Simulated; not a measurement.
## Cu on a Si site in SiC

Level of theory: DFT PBE, scalar-relativistic, plane waves, PAW. Run with 420 eV cutoff, 2×2×2 k-mesh, shifted by half a step, Gaussian smearing of 0.01 eV, collinear spin.

Host crystal, relaxed:

```cif
data_structure
_symmetry_space_group_name_H-M 'P 1'
_symmetry_Int_Tables_number 1
_cell_length_a 3.0969
_cell_length_b 3.0969
_cell_length_c 3.0969
_cell_angle_alpha 60.000
_cell_angle_beta 60.000
_cell_angle_gamma 60.000
_cell_volume 21.00
loop_
_atom_site_label
_atom_site_type_symbol
_atom_site_fract_x
_atom_site_fract_y
_atom_site_fract_z
_atom_site_occupancy
Si1 Si 0.25000 0.25000 0.25000 1
C1 C 0.00000 0.00000 0.00000 1
```

Supercell of 32 atoms, rows in host cell vectors: 1 1 -3; -3 1 1; 1 1 1. Atoms relax at the host's cell, keeping the symmetry that the supercell leaves at the site. The cell is small, so energies carry finite-size errors of tenths of an eV. The host's Kohn–Sham gap is 1.37 eV. Atoms are taken from and returned to the elements' standard states. Charged cells are corrected for image charges with the computed static dielectric tensor (mean 10.4) and aligned with the host's potential at far atoms (alignment terms reach 0.17 eV; the program doubts the alignment in some charges, where it is up to 0.17 eV). No band-filling term is added, and the Fermi level counts from the host's valence band top.

Defect: Cu on a Si site at (0.250, 0.250, 0.250) of the host cell.

Problem. What is the formation energy of the neutral defect?

Solution. 5.16 eV.

Problem. Does the neutral defect carry a moment, and how do its surroundings relax?

Solution. It changes the cell's moment by 1.50 μB (a fraction, from partly filled bands). The nearest neighbours before are 4 C at 1.90 Å; after relaxation the atoms near the site are 4 C at 2.02 Å; the largest move is 0.12 Å.

Problem. Charges +1, 0, -1 were computed. Which is stable where in the gap?

Solution. Among the charges computed the stable one is +1 at the valence band top, changing to 0 at 0.03 eV, changing to -1 at 0.76 eV. In charge +1, -1 the cell has partly filled bands: a level of the defect may be part filled, the carrier may sit in the host's bands, or levels may cross between the k points, so transitions that involve it are doubtful. Levels between neighbouring charges: (+1/0) 0.03 eV, (0/-1) 0.76 eV.

Run times: 7 of the runs behind this took 1.4 s to 1.7 min of wall time each (median 5.4 s), on 1 to 4 threads of Arm Neoverse N1 or Arm Neoverse V1 (where recorded). Of these: PBE single point, 2.5 s on 4 threads; PBE relaxation (3 runs), 64 s to 1.7 min each on 4 threads. Launch command of the longest: `dft run input.yaml --threads 4 --pin off --max-ram 6144MiB --backend cpu --events-out ev --progress --plain --runs-dir out`. The times give a sense of scale, and aren't a controlled comparison. Some machines were shared, so the times are rough. The program was a development build.
